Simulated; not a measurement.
A relaxation computed with an electronic-structure code, from input to last step.

```yaml
crystal:
  lattice:
    - [8.209306, 0.000169, -0.071074]
    - [0.000169, 7.876644, 0.138054]
    - [-0.071074, 0.138054, 6.338542]
  atoms:
    - { symbol: Na, position: [0.9692269846, 0.5848326213, 0.5151145759] }
    - { symbol: Na, position: [0.5268969599, 0.4416963508, 0.1208186504] }
    - { symbol: Na, position: [0.3329725692, 0.9502029635, 0.3728713709] }
    - { symbol: Na, position: [0.6879241019, 0.043240614, 0.0701949191] }
    - { symbol: Na, position: [0.188535905, 0.2118633668, 0.0272573419] }
    - { symbol: Na, position: [0.6862694045, 0.0524432405, 0.5720170785] }
    - { symbol: P, position: [0.6147365471, 0.4047509343, 0.5929670481] }
    - { symbol: P, position: [0.1996903224, 0.6646683287, 0.0467867892] }
    - { symbol: Se, position: [0.7151257175, 0.7113634855, 0.9122864279] }
    - { symbol: Se, position: [0.4703543248, 0.2219353406, 0.8079063159] }
    - { symbol: Se, position: [0.2517294896, 0.4410330181, 0.3764161973] }
    - { symbol: Se, position: [0.846183778, 0.3303597632, 0.180626701] }
    - { symbol: Se, position: [0.0409482951, 0.9064649792, 0.0955303193] }
    - { symbol: Se, position: [0.9954707796, 0.1952678886, 0.6562599817] }
    - { symbol: Se, position: [0.6371416982, 0.736041514, 0.4090760522] }
    - { symbol: Se, position: [0.3377694339, 0.7720592945, 0.7494332724] }
  symmetry: { detect: false }
basis:
  ecutwfc: 420
kpoints:
  mp_grid: { grid: [2, 2, 2], shift: [0.5, 0.5, 0.5] }
hamiltonian:
  xc: pbesol
scf:
  occupations: { method: gaussian, width: 0.1 }
  lower_state_search: "off"
output:
  forces: true
  stress: true
  eigenvalues: true
relax:
  adjacent_minimum: "off"
  f_tol: 0.04
  max_steps: 70
  cell: { stress_tol: 0.3 }
```

```bash
dft run input.yaml --threads 2 --pin off --max-ram 4096MiB --backend cpu --events-out ev --progress --plain --runs-dir out
```

Method: DFT PBEsol, scalar-relativistic, plane waves, PAW.

Of 33 frames 10 are shown, positions in Å and forces in eV/Å; the SCF threshold varies from step to step. Steps run on the plane waves of an earlier cell, with a Pulay correction in the pressure. The basis is chosen afresh for the last frame, the zero of the energies, and can be on the way; energy and pressure step there, also at an unchanged geometry. The mark taken_back stands on steps that the optimiser undid.

```xyz
16
Lattice="8.2093 0.0002 -0.0711 0.0002 7.8766 0.1381 -0.0711 0.1381 6.3385" Properties=species:S:1:pos:R:3:forces:R:3 pbc="T T T" step=1 free_energy_over_end_meV_per_atom=438.26 pressure_GPa=-1.61
Na    7.9202    4.6778    3.2769   -0.2630    0.0870    0.1900
Na    4.3169    3.4959    0.7893    0.1650    0.6030    0.1430
Na    2.7071    7.5359    2.4710   -0.3510   -0.0190    0.0040
Na    5.6424    0.3504    0.4020    0.3360   -0.4260   -0.0270
Na    1.5458    1.6726    0.1886   -0.5420    0.6440   -0.0230
Na    5.5931    0.4922    3.5842    0.7220   -0.3160   -0.0070
P     5.0045    3.2700    3.7707   -0.4580    0.3650    0.2240
P     1.6361    5.2418    0.3741   -0.6520    0.7800   -0.7530
Se    5.8060    5.7292    5.8299    0.0120   -0.5210   -0.4520
Se    3.8039    1.8597    5.1182    0.1050    0.1630   -0.7840
Se    2.0398    3.5259    2.4289    0.5660    0.2620   -0.5450
Se    6.9338    2.6272    1.1304    0.4340    0.0590    0.9060
Se    0.3295    7.1531    0.7278    0.4700   -1.2900    0.3350
Se    8.1255    1.6288    4.1159   -0.4720    0.5540   -0.4900
Se    5.2015    5.8541    2.6493   -0.2050    0.0530   -0.3290
Se    2.7197    6.1848    4.8329    0.1340   -0.9970    1.6090
16
Lattice="8.3690 0.2343 -0.1130 0.2255 7.6697 0.2955 -0.1025 0.2623 6.1546" Properties=species:S:1:pos:R:3:forces:R:3 pbc="T T T" step=5 free_energy_over_end_meV_per_atom=183.11 pressure_GPa=0.45
Na    8.1277    4.9531    3.2790    0.0100    0.1830   -0.0600
Na    4.6639    3.6317    0.8006    0.1790   -0.1100    0.0420
Na    2.8410    7.4018    2.7963    0.0360    0.0150    0.1920
Na    6.0193    0.4179    0.2358    0.1700    0.0040   -0.0790
Na    1.3889    1.9179    0.1503   -0.1380    0.0780   -0.1290
Na    5.8741    0.5855    3.3825   -0.0130   -0.1900   -0.0100
P     4.9966    3.6483    3.7509   -0.1570    0.4040    0.1550
P     1.6254    5.0680    0.4357    0.0240   -0.2010    0.3600
Se    5.9689    5.6456    5.4243   -0.1510   -0.3260    0.0810
Se    3.8263    2.0100    4.8166    0.0480   -0.0360   -0.0680
Se    2.3731    3.7607    2.2055   -0.1860    0.1610   -0.2840
Se    7.2759    2.6842    1.5857    0.0610   -0.1190    0.0150
Se    0.6096    6.8976    1.1848    0.0750    0.0470    0.1740
Se    8.0179    2.1041    3.8078   -0.1880    0.0800    0.1380
Se    5.4278    6.0106    2.3202   -0.1250    0.2140   -0.4270
Se    3.1702    5.7742    5.1683    0.3560   -0.2060   -0.0990
16
Lattice="8.5680 0.4897 -0.0738 0.4714 7.6438 0.3096 -0.0681 0.2678 6.3391" Properties=species:S:1:pos:R:3:forces:R:3 pbc="T T T" step=8 free_energy_over_end_meV_per_atom=116.50 pressure_GPa=0.11
Na    8.2714    5.2982    3.1839   -0.1000   -0.0540   -0.2260
Na    4.9539    3.5272    1.1233   -0.1280   -0.1220    0.2100
Na    3.1403    7.6343    3.1945    0.1360    0.1480    0.0020
Na    6.4796    0.5970    0.0895    0.0230    0.0170    0.0310
Na    1.4259    2.0434    0.0014    0.1070   -0.0300   -0.0970
Na    6.0361    0.6212    3.4169   -0.0750    0.0240   -0.1280
P     5.0418    4.0747    4.0188   -0.3120   -0.3220    0.0780
P     1.9271    5.0787    0.5131   -0.5270   -0.0630    0.0350
Se    6.1510    5.4396    5.7075    0.4810   -0.1440   -0.0660
Se    4.1171    2.1517    5.0009    0.1490    0.1180    0.0540
Se    2.4072    3.7761    2.2073    0.0690   -0.0870    0.2750
Se    7.5812    2.7887    1.7247    0.0370   -0.0990    0.3710
Se    1.0924    6.9775    1.3654    0.2160   -0.1480   -0.2640
Se    7.9966    2.4471    4.1228    0.0610    0.1190   -0.3100
Se    5.5865    6.3640    1.9935   -0.0230    0.1070    0.2860
Se    3.8004    5.7003    5.3227   -0.1140    0.5380   -0.2500
16
Lattice="8.6842 0.6957 0.2237 0.6737 7.4963 0.2748 0.1646 0.2343 6.3939" Properties=species:S:1:pos:R:3:forces:R:3 pbc="T T T" step=12 free_energy_over_end_meV_per_atom=72.28 pressure_GPa=0.05
Na    8.2137    5.4029    2.8990    0.1020    0.0880    0.0550
Na    5.1848    3.7020    1.5234    0.0240    0.1520   -0.1500
Na    3.4544    8.0440    3.3046   -0.0690   -0.0420   -0.0430
Na    6.7974    0.5957    0.3176   -0.0490   -0.0020   -0.0040
Na    1.5606    2.0116   -0.0564   -0.0750    0.0260    0.0670
Na    6.1905    0.9083    3.6026   -0.0340   -0.0150    0.0320
P     4.9816    4.0443    4.2855    0.0650   -0.2660   -0.0940
P     2.1746    4.7809    0.5930    0.1910   -0.0470    0.0120
Se    6.6440    5.0151    5.6304    0.3700   -0.3120   -0.1780
Se    4.4397    2.1974    5.5018   -0.0010    0.0770   -0.0740
Se    2.5418    3.6581    2.4790   -0.0530    0.0420   -0.0170
Se    7.8378    2.7673    2.1097    0.0410    0.0040    0.1140
Se    1.5439    6.7941    1.2408   -0.1420    0.0470    0.0340
Se    8.4700    2.5448    4.4268   -0.1330    0.0030   -0.1160
Se    5.6961    6.5796    2.2239   -0.0590    0.0130   -0.0080
Se    4.3300    5.8764    5.5233   -0.1780    0.2320    0.3710
16
Lattice="8.6624 0.7243 0.3440 0.7034 7.4450 0.2972 0.2584 0.2508 6.4199" Properties=species:S:1:pos:R:3:forces:R:3 pbc="T T T" step=15 free_energy_over_end_meV_per_atom=46.89 pressure_GPa=0.16
Na    8.3296    5.5051    2.9909    0.0540    0.0630   -0.0520
Na    5.2386    3.8637    1.5477    0.0070    0.0590   -0.0210
Na    3.4284    7.9746    3.3485    0.0470   -0.0830   -0.0220
Na    6.7027    0.6044    0.4141   -0.0640    0.0000    0.0310
Na    1.4945    2.0406    0.0280   -0.0040    0.0360    0.0640
Na    6.1313    0.9392    3.7111   -0.0730    0.0160   -0.0050
P     5.0059    4.0412    4.3916    0.1450    0.1690    0.1320
P     2.3169    4.7591    0.6204    0.0710    0.0440   -0.2150
Se    6.9990    4.6329    5.5382    0.1820   -0.4130   -0.1250
Se    4.4402    2.2114    5.5919   -0.0610   -0.0410    0.0530
Se    2.5934    3.6806    2.5589    0.0610   -0.0190    0.0640
Se    7.8227    2.8149    2.2619    0.0140    0.0000    0.0050
Se    1.5242    6.7503    1.2627   -0.0450    0.1330    0.0190
Se    8.4159    2.5937    4.5666   -0.1240    0.0500   -0.0290
Se    5.7055    6.5696    2.3799    0.0580    0.0010    0.1050
Se    4.5643    5.8980    5.7562   -0.2690   -0.0130   -0.0030
16
Lattice="8.7774 0.8435 0.2461 0.8183 7.4945 0.5570 0.1844 0.4586 6.4822" Properties=species:S:1:pos:R:3:forces:R:3 pbc="T T T" step=19 free_energy_over_end_meV_per_atom=22.39 pressure_GPa=-0.42
Na    8.7740    5.7567    3.2046    0.0470   -0.0480    0.0480
Na    5.3848    4.3133    1.6768   -0.0570    0.1190   -0.0060
Na    3.6102    7.8506    3.3664   -0.0400   -0.0400   -0.0670
Na    6.5749    0.7995    0.4784    0.0610    0.0200    0.0110
Na    1.4422    2.1989    0.0641   -0.0390   -0.0200   -0.0830
Na    5.9303    1.4121    3.7156   -0.1360   -0.0300   -0.1030
P     5.1826    4.3125    4.7028    0.0320   -0.0570    0.2760
P     2.2764    4.8676    0.6106    0.0930   -0.0590    0.0150
Se    7.4635    4.5011    5.7400    0.0490   -0.6880   -0.4770
Se    4.3455    2.4711    5.7713    0.1180    0.1890   -0.0300
Se    2.7913    3.7724    2.5528   -0.0860    0.1060   -0.0120
Se    7.8744    3.0973    2.1038   -0.0110   -0.0880    0.0340
Se    1.5596    6.9103    1.2880   -0.0080   -0.0590    0.1110
Se    8.3949    2.5373    4.4193   -0.0510    0.6540    0.3390
Se    6.1418    6.6798    2.9390   -0.0160    0.0670    0.0760
Se    4.3441    6.1422    5.9007    0.0460   -0.0670   -0.1310
16
Lattice="8.7851 0.9700 0.2612 0.9417 7.4929 0.7576 0.1985 0.6179 6.5387" Properties=species:S:1:pos:R:3:forces:R:3 pbc="T T T" step=22 free_energy_over_end_meV_per_atom=7.66 pressure_GPa=0.00
Na    8.9573    5.8322    3.4250    0.0120   -0.0060   -0.0160
Na    5.4797    4.8168    1.9591    0.0230    0.0010   -0.0220
Na    3.6629    7.7892    3.3063    0.0630    0.0240    0.0900
Na    6.6723    0.8365    0.5515   -0.0180   -0.0130   -0.0190
Na    1.4312    2.1971   -0.1097    0.0260   -0.0380   -0.0560
Na    5.6002    1.9141    3.6188   -0.0650    0.0600   -0.0390
P     5.2918    4.4639    4.9824   -0.0310    0.0760    0.1280
P     2.4122    4.8110    0.7454    0.0320   -0.0790    0.0350
Se    7.6101    4.5116    5.8246    0.0120   -0.0530   -0.0440
Se    4.4571    2.7294    6.1385    0.0170   -0.0870   -0.0180
Se    2.9222    3.7804    2.7253    0.0450    0.0160   -0.0210
Se    7.8732    3.2187    2.0263   -0.0700    0.1420   -0.0810
Se    1.6764    6.8482    1.4429   -0.0320    0.0110   -0.0230
Se    8.3463    2.7104    4.4192   -0.0030    0.0300    0.1250
Se    6.3549    6.9282    3.4530    0.0150   -0.0410   -0.0330
Se    4.4468    6.3348    6.0587   -0.0250   -0.0430   -0.0060
16
Lattice="8.7383 0.8729 0.2385 0.8483 7.5059 0.7743 0.1799 0.6321 6.5555" Properties=species:S:1:pos:R:3:forces:R:3 pbc="T T T" step=26 free_energy_over_end_meV_per_atom=3.09 pressure_GPa=0.03
Na    8.8817    5.7208    3.4036    0.0040   -0.0180   -0.0120
Na    5.4027    4.9546    2.0358   -0.0050   -0.0070   -0.0090
Na    3.5822    7.7517    3.4445   -0.0020    0.0040    0.0060
Na    6.6813    0.6910    0.4815   -0.0010   -0.0110   -0.0020
Na    1.4079    1.9994   -0.2772    0.0070   -0.0060   -0.0090
Na    5.4732    2.0476    3.4144   -0.0210    0.0140    0.0020
P     5.1885    4.4065    5.0641    0.0280   -0.0140   -0.0060
P     2.3287    4.6649    0.8124   -0.0120    0.0310   -0.0080
Se    7.5157    4.5520    5.8452   -0.0180   -0.0270    0.1120
Se    4.4214    2.6090    6.1542    0.0030    0.0050    0.0040
Se    2.9182    3.7045    2.7892    0.0060   -0.0370    0.0140
Se    7.7244    3.2818    1.8138    0.0340    0.0190   -0.0630
Se    1.6235    6.7350    1.4753   -0.0020   -0.0130    0.0040
Se    8.1820    2.7814    4.4111   -0.0080    0.0420   -0.0400
Se    6.3302    6.9448    3.6126    0.0070   -0.0190    0.0030
Se    4.2980    6.2446    6.1319   -0.0190    0.0390    0.0020
16
Lattice="8.7755 0.7283 0.0755 0.7074 7.4436 0.8521 0.0534 0.6907 6.7922" Properties=species:S:1:pos:R:3:forces:R:3 pbc="T T T" step=29 free_energy_over_end_meV_per_atom=4.09 pressure_GPa=-0.45 taken_back
Na    8.8061    5.4652    3.3181    0.0250   -0.0360   -0.0210
Na    5.2699    4.8697    2.1124   -0.0130   -0.0060   -0.0510
Na    3.5315    7.6372    3.5358   -0.0080    0.0050   -0.0240
Na    6.7391    0.5848    0.3903    0.0010    0.0320    0.0350
Na    1.3754    1.8740   -0.2724    0.0090   -0.0040    0.0400
Na    5.4901    2.0043    3.5311    0.0560   -0.0320   -0.0020
P     4.9624    4.3845    5.2090   -0.0860   -0.1380    0.1800
P     2.2228    4.5537    0.7808    0.0300   -0.0950    0.0900
Se    7.2538    4.6455    5.9966    0.1820    0.1050    0.1490
Se    4.2977    2.5407    6.2837   -0.0220    0.0330   -0.1420
Se    2.8451    3.4321    2.6767   -0.0930    0.1660   -0.0870
Se    7.5977    3.2469    1.5660   -0.0790    0.0430   -0.1960
Se    1.5344    6.5599    1.5941    0.0760   -0.0140   -0.0250
Se    8.0792    2.9171    4.6098   -0.1240    0.0270   -0.0300
Se    6.2925    6.8348    3.6827    0.0120   -0.0250    0.0660
Se    4.0748    6.2135    6.3483    0.0350   -0.0610    0.0190
16
Lattice="8.7849 0.7667 0.0908 0.7443 7.4629 0.8240 0.0647 0.6703 6.6708" Properties=species:S:1:pos:R:3:forces:R:3 pbc="T T T" step=33 free_energy_over_end_meV_per_atom=0.00 pressure_GPa=0.08
Na    8.8573    5.5014    3.2585   -0.0020   -0.0030    0.0040
Na    5.2929    4.9052    2.0670   -0.0040   -0.0020   -0.0040
Na    3.5680    7.6770    3.4632    0.0020    0.0050    0.0000
Na    6.7562    0.6222    0.4068   -0.0020    0.0030    0.0030
Na    1.3767    1.8887   -0.2791    0.0090    0.0040    0.0080
Na    5.5147    2.0093    3.4390    0.0070   -0.0020   -0.0010
P     5.0131    4.3662    5.1260   -0.0040   -0.0180    0.0100
P     2.2400    4.5678    0.7680    0.0050   -0.0020    0.0110
Se    7.3175    4.6728    5.9018    0.0020    0.0160   -0.0010
Se    4.3172    2.5277    6.1737   -0.0040    0.0120   -0.0190
Se    2.8516    3.5096    2.6858   -0.0110    0.0040   -0.0190
Se    7.6194    3.2861    1.5629   -0.0040   -0.0020    0.0000
Se    1.5679    6.5996    1.5348    0.0140   -0.0030    0.0020
Se    8.0828    2.9269    4.5035   -0.0120    0.0020   -0.0010
Se    6.3312    6.8478    3.6535    0.0010   -0.0020    0.0020
Se    4.1020    6.1966    6.2224    0.0020   -0.0120    0.0050
```

Time: 6.4 min on 2 threads of Intel(R) Xeon(R) Platinum 8488C (Sapphire Rapids), on a shared host, peak memory 0.92 GiB.

The k mesh is coarse.